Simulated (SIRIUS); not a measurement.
# YSe under changes of volume

One of the cells (23.649 Å³/atom); the others are scaled copies at fixed shape and fractional positions:

```xyz
2
Lattice="0.0000 2.8704 2.8704 2.8704 0.0000 2.8704 2.8704 2.8704 0.0000" Properties=species:S:1:pos:R:3 pbc="T T T"
Y     2.8704    2.8704    2.8704
Se    0.0000    0.0000    0.0000
```

```yaml
Program: SIRIUS 7.12.0
Functional: PBE
Potentials_or_basis: PseudoDojo 0.4.1 PBE standard (scalar relativistic)
Cutoff: 1177 eV
Density_cutoff: 4707 eV
k_mesh: 8 × 8 × 8
Occupations: fermi-dirac, width 0.05 eV
Spin: no spin polarisation
```

```csv
volume (Å³/atom),energy over the lowest point (meV/atom),pressure (GPa)
21.795,61.21,9.5
22.258,?,?
22.722,19.57,5.0
23.649,1.57,1.3
24.113,0.00,-0.2
24.577,2.74,-1.6
```

Q: What does the run at 22.258 Å³/atom give?

A: Energy over the lowest point 37.12 meV/atom; pressure 7.1 GPa.

Worked out: A Birch-Murnaghan fit of order 3 (a polynomial in V^(-2/3)) to the other rows has its minimum at 24.04 Å³/atom with B0 = V·E''(V) = 78 GPa and B' = 4.4. It gives 37.14 meV/atom at 22.258 Å³/atom, against the run's 37.12, and -dE/dV = 7.2 GPa, against 7.1.

Energies are extrapolated to zero smearing.

Time and hardware: 6 timed runs behind this (PBE single point; inputs of 2 atoms) took 42 to 67 s of wall time each (median 48 s), on one thread of AMD EPYC 7R43 (Zen 3). The hosts were shared with other jobs.
